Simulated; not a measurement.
# Deforming ScAs

```xyz
2
Lattice="0.0000 2.7435 2.7435 2.7435 0.0000 2.7435 2.7435 2.7435 0.0000" Properties=species:S:1:pos:R:3 pbc="T T T"
Sc    0.0000    0.0000    0.0000
As    2.7435    2.7435    2.7435
```

Atoms are numbered in the order listed.

The cell comes from COD entry 9008711, which wasn't checked; take it as a given geometry. It differs from other determinations.

The calculation used DFT, LDA, PAW with the program's default frozen-core files, scalar-relativistic.

Sampling and basis: a Γ-centred 10×10×10 k mesh, Fermi–Dirac smearing of 0.03 eV, cutoff 420 eV, no spin polarisation; the PAW files were made with PBE, and the program remakes their frozen cores for this functional.

The unchanged cell is at -6.31 GPa.

In a metal, stresses and small energies carry noise from the k mesh.

x, y and z are the Cartesian axes of the cell as listed; fractional coordinates follow a strain, and an engineering shear is twice the off-diagonal strain component.

**Question.** One change gave: energy change +0.7 meV/atom; stress change (xx, yy, zz, yz, xz, xy) 0.00, 0.00, 0.00, -0.38, -0.38, -0.38 GPa, compression positive. Which change was it?
A. equal xy, yz and zx engineering shear strains of +2 %
B. equal xy, yz and zx engineering shear strains of +1 %
C. equal xy, yz and zx engineering shear strains of -2 %
D. equal xy, yz and zx engineering shear strains of -1 %

**Answer.** B. For equal xy, yz and zx engineering shear strains of -2 %: energy change +2.7 meV/atom; stress change (xx, yy, zz, yz, xz, xy) 0.02, 0.02, 0.02, 0.80, 0.80, 0.80 GPa, compression positive. For equal xy, yz and zx engineering shear strains of -1 %: energy change +0.7 meV/atom; stress change (xx, yy, zz, yz, xz, xy) 0.00, 0.00, 0.00, 0.38, 0.38, 0.38 GPa, compression positive. For equal xy, yz and zx engineering shear strains of +2 %: energy change +2.7 meV/atom; stress change (xx, yy, zz, yz, xz, xy) 0.00, 0.00, 0.00, -0.80, -0.80, -0.80 GPa, compression positive.

Run times: 5 timed runs behind this (inputs of 2 atoms) took 5.5 to 15 s of wall time each (median 5.6 s), on one thread of Arm Neoverse V2. Launch command: `dft run input.yaml --threads 1 --pin off --max-ram 3072MiB --backend cpu --events-out ev --progress --plain --runs-dir out`. The hosts were shared with other jobs. The program was a development build.
